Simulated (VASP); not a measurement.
## BP in VASP: the effect of strain

BP:

```
P B
1.0
     3.06078    0.00000    0.00000
    -1.53039    2.65072    0.00000
     0.00000    0.00000    5.29007
P B
2 2
Direct
  0.33333 0.66667 0.37459
  0.66667 0.33333 0.87459
  0.33333 0.66667 0.00041
  0.66667 0.33333 0.50041
```

Measurements of this composition are mostly on another form, of space group No. 216.

The cell isn't the ideal one: strain = -0.04.

Alike in all runs:

* Program: VASP 6.6.1
* Task: single point
* Functional: PBE
* Potentials or basis: VASP PAW PBE potentials, release 64 (P, B)
* Cutoff: 520 eV
* k mesh: 7 × 7 × 4
* Occupations: fermi-dirac, width 0.05 eV
* Spin: no spin polarisation
* Strain kind: biaxial_xy
* Further INCAR settings: ALGO = Normal; EDIFF = 1e-06; NBANDS = 16

```csv
strain,gap on the mesh (eV),pressure (GPa)
-0.04,0.94,17.9
-0.02,1.13,8.9
-0.01,1.22,5.0
0,1.26,1.5
0.01,1.22,-1.7
0.02,?,?
0.04,1.09,-9.5
```

Task: What does the run with strain 0.02 give?

Result: gap on the mesh 1.17 eV; pressure -4.6 GPa.

Worked out: A parabola through the other rows of the gap on the mesh, of slope -3.8 eV per unit of strain there, gives 1.22 eV, against the run's 1.17. A parabola through the other rows of the pressure, of slope -273 GPa per unit of strain there, gives -4.7 GPa, against the run's -4.6.

Caveats: an odd mesh through Γ misses points on the zone boundary, where band edges often lie.

Cost: 7 timed runs behind this (PBE single point; inputs of 4 atoms) needed 20 to 34 s of wall time each (median 24 s), on one MPI rank of Intel Xeon Platinum 8375C (Ice Lake). Launch command: `mpirun -np 1 vasp_std > vasp.out`. The hosts were shared with other jobs.
